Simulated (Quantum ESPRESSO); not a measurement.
LaC2 under changes of volume

One of the cells (16.952 Å³/atom); the others are scaled copies at fixed shape and fractional positions:

```
La C
1.0
    -1.96700    1.96700    3.28600
     1.96700   -1.96700    3.28600
     1.96700    1.96700   -3.28600
La C
1 2
Direct
  0.00000 0.00000 0.00000
  0.59700 0.59700 0.00000
  0.40300 0.40300 0.00000
```

- Program: Quantum ESPRESSO 7.5
- Functional: PBEsol
- Potentials or basis: GBRV 1.5 PBEsol
- Cutoff: 612 eV
- Density cutoff: 4898 eV
- k mesh: 10 × 10 × 10
- Occupations: fermi-dirac, width 0.05 eV
- Spin: no spin polarisation

```tsv
volume (Å³/atom)	energy over the lowest point (meV/atom)	pressure (GPa)	largest force (eV/Å)
15.935	21.36	7.9	3.250
16.274	8.00	4.7	2.639
16.613	1.09	1.8	2.064
16.952	0.00	-0.8	1.524
17.291	4.16	-3.2	1.016
17.630	?	?	?
17.969	26.24	-7.2	0.087
```

Task: What does the run at 17.630 Å³/atom give?

Result: Energy over the lowest point 13.06 meV/atom; pressure -5.3 GPa; largest force 0.538 eV/Å.

Worked out: A Birch-Murnaghan fit of order 3 (a polynomial in V^(-2/3)) to the other rows has its minimum at 16.85 Å³/atom with B0 = V·E''(V) = 127 GPa and B' = 4.1 at fixed shape and positions, which overstates the stiffness. It gives 13.06 meV/atom at 17.630 Å³/atom, against the run's 13.06, and -dE/dV = -5.3 GPa, against -5.3.

Energies are extrapolated to zero smearing.

Caveats: forces of over 1 eV/Å show positions far from the minimum, so gaps and moduli don't describe the material at rest (some runs).

Timing: 6 timed runs behind this (PBEsol single point; inputs of 3 atoms) took 33 to 40 s of wall time each (median 38 s), on 2 MPI ranks of Arm Neoverse V2. Launch command: `OMP_NUM_THREADS=1 mpirun -n 2 pw.x -nk 2 -in pw.in > pw.out`. The hosts were shared, so the times are rough.
